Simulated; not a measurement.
# Ir: rattled cells

This session takes Ir and sets out to compute energies and forces of randomly disturbed cells.

Program: an electronic-structure code. Level of theory: DFT PBE, scalar-relativistic, plane waves, PAW. These are calculated values, not measurements.

**What is known from experiment.**

Iridium (fcc metal, Fm-3m): electronic spectra and dielectric response

Iridium is a face-centred cubic metal held together largely by a broad, partly filled 5d band that crosses the Fermi level, so its low-energy optical response joins free-carrier and interband parts. Reflectivity of a sputtered polycrystalline film on oxidised silicon at room temperature, analysed by Kramers–Kronig transformation and Drude–Lorentz fitting, gives a bound-charge dielectric constant at zero frequency of 48 ± 10 [3]. This excludes the Drude term and corresponds to the interband part of a calculated response. Because the crystal is cubic, the film gives the same optical information as a single crystal [3]. The interband absorption peaks include those at 1.0, 1.9, 3.1 and 4.2 eV; they are assigned to transitions from occupied to empty 5d bands with the help of a calculated density of states [3].

Valence-band photoemission on iridium powder places the d-band centre at −3.99 eV relative to the Fermi level [4]. The spectrum samples occupied states only, so a centre taken over the whole d band would lie higher.

The empty 5d states appear at the L₃ edge. The fitted white-line maximum of a powder at room temperature is at 11218.1 ± 0.1 eV [1], while the first derivative for a metal foil gives a threshold of 11215.8 eV [2]. The two mark different points of the edge and need not coincide.

For the metallic component of the 4f₇/₂ and 4f₅/₂ core levels, photoemission gives about 61.0 and 64.0 eV in an anodised Ir(Ni) film on glassy carbon [5], and 60.8 and 63.8 eV in a partly oxidised film grown by atomic layer deposition on NiO/Ni/ZrO₂/n-Si [6]. The spin-orbit splitting is 3.0 eV in both.

Sources

[1] "Spin-Orbit Coupling in Iridium-Based 5d Compounds Probed by X-ray Absorption Spectroscopy" (2012, arXiv:1205.6540)
[2] "Iridium Single Atoms to Nanoparticles: Nurturing the Local Synergy with Cobalt‐Oxide Supported Palladium Nanoparticles for Oxygen Reduction Reaction" (2024, doi:10.1002/advs.202404076)
[3] "Dielectric constants of Ir, Ru, Pt, and IrO2: Contributions from bound charges" (2006, arXiv:cond-mat/0607027)
[4] "Sub-10-nm-sized Au@AuxIr1−x metal-core/alloy-shell nanoparticles as highly durable catalysts for acidic water splitting" (2024, doi:10.1093/nsr/nwae056)
[5] "Oxygen Evolution Reaction at IrO2/Ir(Ni) Film Electrodes Prepared by Galvanic Replacement and Anodization: Effect of Precursor Ni Film Thickness" (2019, doi:10.3390/molecules24112095)
[6] "Atomically dispersed iridium catalysts on silicon photoanode for efficient photoelectrochemical water splitting" (2023, doi:10.1038/s41467-023-36335-0)

This is context; the session makes no direct comparison.

## (1) Starting point

The structure is cubic, space group Fm-3m (No. 225). The conventional cell has a = 3.839 Å, b = 3.839 Å, c = 3.839 Å, α = 90.00°, β = 90.00°, γ = 90.00°. Ir (site symmetry m-3m) has 12 Ir at 2.71 Å in its first shell of neighbours.

Coordinates:

```xyz
8
Lattice="-3.8394 3.8394 0.0000 -3.8394 0.0000 3.8394 0.0000 3.8394 3.8394" Properties=species:S:1:pos:R:3 pbc="T T T"
Ir    0.0000    0.0000    0.0000
Ir   -1.9197    1.9197    0.0000
Ir   -1.9197    0.0000    1.9197
Ir    0.0000    1.9197    1.9197
Ir   -3.8394    1.9197    1.9197
Ir   -1.9197    3.8394    1.9197
Ir   -1.9197    1.9197    3.8394
Ir   -3.8394    3.8394    3.8394
```

The cell is taken as given, not relaxed at this level.

## (2) The reference cell

The cell is repeated 8 times, 8 atoms in all. Reference values: F = -95482.4378 eV; pressure 9.08 GPa; largest force 0.000 eV/Å; gap on the mesh none (metal). It was computed beforehand with the settings of the runs below.

## (3) Setting up rattled cells

All atoms are moved at random with no net shift, in some cells together with a random strain.

## (4) Point rms move = 0.061 Å

Contents of input.yaml:

```yaml
crystal:
  lattice:
    - [-3.8394, 3.8394, 0.0]
    - [-3.8394, 0.0, 3.8394]
    - [0.0, 3.8394, 3.8394]
  atoms:
    - { symbol: Ir, position: [0.0030572438, -0.0139936333, 0.0050245465] }
    - { symbol: Ir, position: [0.504761575, -0.0017056047, -0.007051353] }
    - { symbol: Ir, position: [0.0108489596, 0.4917504625, 0.0034427926] }
    - { symbol: Ir, position: [-0.0018905686, -0.008431072, 0.5132142401] }
    - { symbol: Ir, position: [0.5011362334, 0.5001653847, -0.0006300755] }
    - { symbol: Ir, position: [0.4921918857, 0.0033583471, 0.4987921773] }
    - { symbol: Ir, position: [-0.0033906183, 0.5227449349, 0.4967158648] }
    - { symbol: Ir, position: [0.4932852892, 0.5061111808, 0.4904918071] }
basis:
  ecutwfc: 420
kpoints:
  mp_grid: { grid: [12, 12, 12] }
hamiltonian:
  xc: pbe
scf:
  occupations: { method: gaussian, width: 0.15 }
output:
  forces: true
  stress: true
  eigenvalues: true
```

The run is started by

```
$ dft run input.yaml --threads 2 --pin off --max-ram 5120MiB --backend cpu --events-out ev --progress --plain --runs-dir out
```

What it wrote (excerpt; [...] marks lines left out):

```text
Warning: RAYON_NUM_THREADS=2 ignored (pool sized by the plan → 2); use --threads N
[...]
Pseudopotentials: kind: paw
Pseudopotential: Ir, paw, valence charge 17, recommended cutoff 420 eV (normal), Ir.paw
Functional definition: PBE
[...]
Crystal: 8 atoms, lattice volume = 113.193 Å³
Basis set: ecut = 420 eV, 2229 PW (Γ), exchange–correlation on 80×80×80 points (8 copies of the dense FFT grid, shifted against one another)
Bands: 82, of which v1, the nominal top of the filled ones, is band 68 counted from 1 (67 counted from 0)
Symmetry: 1 space group operations
Space group: P1 (ITA 1), of the structure as read, at distance tolerance 4.8e-5 Å
k-points: 868 of 1728 (time reversal used)
[...]
SCF iter   1: F=—  HF=-95482.178363 eV  |F-HF|=—  |Δ(HF+E_count)|=         —  Δρ=4.43e-3  dr2=4.58e-3  ethr=1.77e-3  ⟨swp⟩=5.0  Hψ=225115  notcnv=0  defer=253
[...]
the mixing steps aren't corrected for partly filled atomic shells, since the memory limit or a GPU had no room for it. The iterations and, of several solutions, the one reached can differ
[...]
SCF iter   8: F=-95482.191458 eV  HF=-95482.191458 eV  |F-HF|=4.66e-10  |Δ(HF+E_count)|=   1.86e-8  Δρ=1.30e-6  dr2=1.76e-9  ethr=7.35e-11  ⟨swp⟩=2.1  Hψ=202491  notcnv=0
[...]
SCF converged after 8 iterations
Free energy (F): -95482.191458 eV
[...]
E sigma→0 (E₀):  -95482.148663 eV
Entropy (-TS):   -0.085591 eV (-10.699 meV/atom)
Fermi energy:    25.837354 eV
[...]
--- Forces (eV/Å), atoms counted from 1 ---
  atom   1  Ir    -0.89096214    -0.65831850     0.78946476
  atom   2  Ir     0.15712567     0.05943790     0.42242780
  atom   3  Ir     0.59381693    -0.33962041     0.08807029
  atom   4  Ir    -0.95644120    -0.88002201     0.24563921
  atom   5  Ir    -0.07514426     0.10891870    -0.52350218
  atom   6  Ir    -0.27601620     0.07969355     0.04246910
  atom   7  Ir     1.73461656     0.45074944    -1.05420431
  atom   8  Ir    -0.28699626     1.17916006    -0.01036411
[...]
--- Stress (GPa, compression-positive) ---
       10.863486       0.230274      -0.393226
        0.230274      10.487471      -0.010859
       -0.393226      -0.010859      10.361252
  P = ⅓ Tr σ = 10.5707 GPa (105.707 kbar)
--- Band table (eV; the first three rows and the last of 868) ---
[...]
```

Run time: 3.8 min. Hardware: 2 threads of Intel Xeon Platinum 8488C (Sapphire Rapids), shared host; peak memory 4.6 GiB.

## (5) At rms move = 0.309 Å

Contents of input.yaml:

```yaml
crystal:
  lattice:
    - [-3.8551430938, 3.8354540481, 0.0184782468]
    - [-3.8469512547, 0.0266700858, 3.833183169]
    - [0.0462969754, 3.9002292704, 3.9061502302]
  atoms:
    - { symbol: Ir, position: [0.0355828462, 0.0146235315, -0.0095828523] }
    - { symbol: Ir, position: [0.3807744498, 0.0511216585, 0.0352960763] }
    - { symbol: Ir, position: [-0.022185753, 0.5328023915, -0.0068981995] }
    - { symbol: Ir, position: [0.0111857065, -0.0752744239, 0.586524507] }
    - { symbol: Ir, position: [0.5501481779, 0.4670917114, -0.0046651893] }
    - { symbol: Ir, position: [0.5074981968, 0.0296064497, 0.4783597472] }
    - { symbol: Ir, position: [-0.0110849805, 0.4899029618, 0.4779602699] }
    - { symbol: Ir, position: [0.5480813563, 0.4901257195, 0.4430056407] }
basis:
  ecutwfc: 420
kpoints:
  mp_grid: { grid: [12, 12, 12] }
hamiltonian:
  xc: pbe
scf:
  occupations: { method: gaussian, width: 0.15 }
output:
  forces: true
  stress: true
  eigenvalues: true
```

The run is started by

```
$ dft run input.yaml --threads 2 --pin off --max-ram 5120MiB --backend cpu --events-out ev --progress --plain --runs-dir out
```

What it wrote (excerpt; [...] marks lines left out):

```text
Warning: RAYON_NUM_THREADS=2 ignored (pool sized by the plan → 2); use --threads N
[...]
[... 3 set-up lines as earlier in the session ...]
[...]
Crystal: 8 atoms, lattice volume = 115.272 Å³
Basis set: ecut = 420 eV, 2231 PW (Γ), exchange–correlation on 80×80×80 points (8 copies of the dense FFT grid, shifted against one another)
Bands: 82, of which v1, the nominal top of the filled ones, is band 68 counted from 1 (67 counted from 0)
[... 1 set-up line as earlier in the session ...]
Space group: P1 (ITA 1), of the structure as read, at distance tolerance 4.9e-5 Å
k-points: 868 of 1728 (time reversal used)
[...]
SCF iter   1: F=—  HF=-95476.357231 eV  |F-HF|=—  |Δ(HF+E_count)|=         —  Δρ=1.19e-2  dr2=8.97e-2  ethr=1.77e-3  ⟨swp⟩=5.0  Hψ=239614  notcnv=0  defer=191
[...]
SCF converged after 10 iterations
Free energy (F): -95476.353529 eV
[...]
E sigma→0 (E₀):  -95476.304910 eV
Entropy (-TS):   -0.097238 eV (-12.155 meV/atom)
Fermi energy:    25.422387 eV
[...]
--- Forces (eV/Å), atoms counted from 1 ---
  atom   1  Ir     7.72584516    -5.64492056    -1.82598684
  atom   2  Ir    -7.49540101     9.51911808    -1.24902283
  atom   3  Ir     1.68796207     3.03232059     1.09556031
  atom   4  Ir    -4.99963052    -5.60289761    -0.26166092
  atom   5  Ir     0.89611793    -4.73892377     0.46783228
  atom   6  Ir     2.02892587     1.30238295    -1.87310905
  atom   7  Ir    -1.56939212     1.61552410     0.54524660
  atom   8  Ir     1.72558421     0.51739466     3.10113817
[...]
--- Stress (GPa, compression-positive) ---
       40.291796      -6.983959      -2.824713
       -6.983959      43.341306       0.259673
       -2.824713       0.259673      20.890287
  P = ⅓ Tr σ = 34.8411 GPa (348.411 kbar)
--- Band table (eV; the first three rows and the last of 868) ---
[...]
```

Wall time 4.4 min (2 threads of Intel Xeon Platinum 8488C (Sapphire Rapids), shared host); peak memory 4.7 GiB.

## (6) At rms move = 0.351 Å

Contents of input.yaml:

```yaml
crystal:
  lattice:
    - [-3.8394, 3.8394, 0.0]
    - [-3.8394, 0.0, 3.8394]
    - [0.0, 3.8394, 3.8394]
  atoms:
    - { symbol: Ir, position: [0.0530429532, 0.0626555175, -0.1125093821] }
    - { symbol: Ir, position: [0.4655875333, -0.0297045241, 0.0292921314] }
    - { symbol: Ir, position: [-0.0266903486, 0.5269492256, 0.0678708909] }
    - { symbol: Ir, position: [-0.048404527, -0.0719677276, 0.5715944527] }
    - { symbol: Ir, position: [0.5300247861, 0.4518781103, 0.0322133932] }
    - { symbol: Ir, position: [0.5376966424, 0.0515258065, 0.4119482628] }
    - { symbol: Ir, position: [-0.0146218696, 0.5190726586, 0.5077969236] }
    - { symbol: Ir, position: [0.5033648301, 0.4895909333, 0.4917933274] }
basis:
  ecutwfc: 420
kpoints:
  mp_grid: { grid: [12, 12, 12] }
hamiltonian:
  xc: pbe
scf:
  occupations: { method: gaussian, width: 0.15 }
output:
  forces: true
  stress: true
  eigenvalues: true
```

The run is started by

```
$ dft run input.yaml --threads 2 --pin off --max-ram 5120MiB --backend cpu --events-out ev --progress --plain --runs-dir out
```

What it wrote:

```text
Warning: RAYON_NUM_THREADS=2 ignored (pool sized by the plan → 2); use --threads N
Engine: dft, x86_64-unknown-linux-gnu
[... 3 set-up lines as earlier in the session ...]
  parameter kappa = 0.804
  parameter beta = 0.06672455060314922
  exchange = pbe_x(kappa = kappa, mu = beta*pi^2/3)
  correlation = pbe_c(beta = beta)
Crystal: 8 atoms, lattice volume = 113.193 Å³
Basis set: ecut = 420 eV, 2229 PW (Γ), exchange–correlation on 80×80×80 points (8 copies of the dense FFT grid, shifted against one another)
Bands: 82, of which v1, the nominal top of the filled ones, is band 68 counted from 1 (67 counted from 0)
[... 2 set-up lines as earlier in the session ...]
k-points: 868 of 1728 (time reversal used)
Non-local potential: Ir, projectors of the file, l = 0: 3, l = 1: 2, l = 2: 2, l = 3: 1
PAW form: soft (Blöchl's): semilocal exchange-correlation on the pseudo side does not see the compensation charge
PAW one-centre angular grid: Ir, 590 points (default); XC on 64 Gauss nodes
Initial density: superposition of atomic densities (neutral atoms: chi_scale 0, normalization atom), corrected by the library's trained network
Initial wavefunctions: pseudopotential atomic-orbital guess
Functional: x = pbe(κ = 0.804, μ = 0.2195149727645171), c = pbe(β = 0.06672455060314922)
SCF iter   1: F=—  HF=-95475.464799 eV  |F-HF|=—  |Δ(HF+E_count)|=         —  Δρ=1.30e-2  dr2=1.48e-1  ethr=1.77e-3  ⟨swp⟩=5.0  Hψ=241268  notcnv=0  defer=247
preconditioner: auto → Kerker (q_TF=auto, 2.813 Å⁻¹)  [metal: Δε(μ)=0.001 eV  Ē_g=7.362 eV  σ=0.150 eV  W_gap=0.00  n_scr=50 (ndim 8)  ℏωp=29.6 eV  f_vac=0.000  D(μ)=8.60/eV (n_scr^D=112)]
the mixing steps aren't corrected for partly filled atomic shells, since the memory limit or a GPU had no room for it. The iterations and, of several solutions, the one reached can differ
SCF iter   2: F=—  HF=-95475.457774 eV  |F-HF|=—  |Δ(HF+E_count)|=   7.02e-3  Δρ=6.91e-3  dr2=2.66e-2  ethr=1.09e-4  ⟨swp⟩=1.0  Hψ=82461  notcnv=0  defer=247
SCF iter   3: F=—  HF=-95475.457314 eV  |F-HF|=—  |Δ(HF+E_count)|=   4.60e-4  Δρ=3.63e-3  dr2=8.56e-3  ethr=1.95e-5  ⟨swp⟩=2.3  Hψ=92343  notcnv=0  defer=247
SCF iter   4: F=—  HF=-95475.457608 eV  |F-HF|=—  |Δ(HF+E_count)|=   2.94e-4  Δρ=8.33e-4  dr2=1.02e-3  ethr=6.29e-6  ⟨swp⟩=2.3  Hψ=98834  notcnv=0  defer=247
SCF iter   5: F=—  HF=-95475.457544 eV  |F-HF|=—  |Δ(HF+E_count)|=   6.38e-5  Δρ=3.89e-4  dr2=1.11e-4  ethr=7.50e-7  ⟨swp⟩=1.1  Hψ=67692  notcnv=0  defer=247
SCF iter   6: F=—  HF=-95475.457536 eV  |F-HF|=—  |Δ(HF+E_count)|=   8.30e-6  Δρ=1.05e-4  dr2=1.85e-5  ethr=8.17e-8  ⟨swp⟩=2.2  Hψ=99675  notcnv=0  defer=247
SCF iter   7: F=—  HF=-95475.457534 eV  |F-HF|=—  |Δ(HF+E_count)|=   1.84e-6  Δρ=5.24e-5  dr2=4.80e-6  ethr=1.36e-8  ⟨swp⟩=2.2  Hψ=84236  notcnv=0  defer=247
SCF iter   8: F=—  HF=-95475.457533 eV  |F-HF|=—  |Δ(HF+E_count)|=   4.71e-7  Δρ=1.51e-5  dr2=2.83e-7  ethr=3.53e-9  ⟨swp⟩=1.1  Hψ=67739  notcnv=0  defer=247
SCF iter   9: F=—  HF=-95475.457533 eV  |F-HF|=—  |Δ(HF+E_count)|=   6.52e-9  Δρ=9.27e-6  dr2=1.88e-7  ethr=7.35e-11  ⟨swp⟩=8.3  Hψ=257026  notcnv=0
```

It took 3.8 min on 2 threads of Intel Xeon Platinum 8488C (Sapphire Rapids), shared host.

Time ran out before the run ended; nothing from it is used below.

## (7) Results of the scan

All points in order; energies are free energies above the reference cell:

```tsv
rms move (Å)	ΔE (meV/atom)	largest force (eV/Å)	shortest distance (Å)	pressure (GPa)
0.000	0.0	0.00	2.71	9.1
0.061	30.8	2.08	2.60	10.6
0.309	760.5	12.18	2.12	34.8
```

## (8) Results

```
      quantity                                     value
costliest cell  760.5 meV/atom at an rms move of 0.309 Å
```

**Reading.** The cost runs from 30.8 to 760.5 meV/atom. Energy over the square of the rms move lies between 8.0 and 8.2 eV/Å² per atom; a harmonic solid under isotropic random moves would keep it roughly constant, while strain and close contacts change it. The runs treat Ir without spin-orbit coupling.
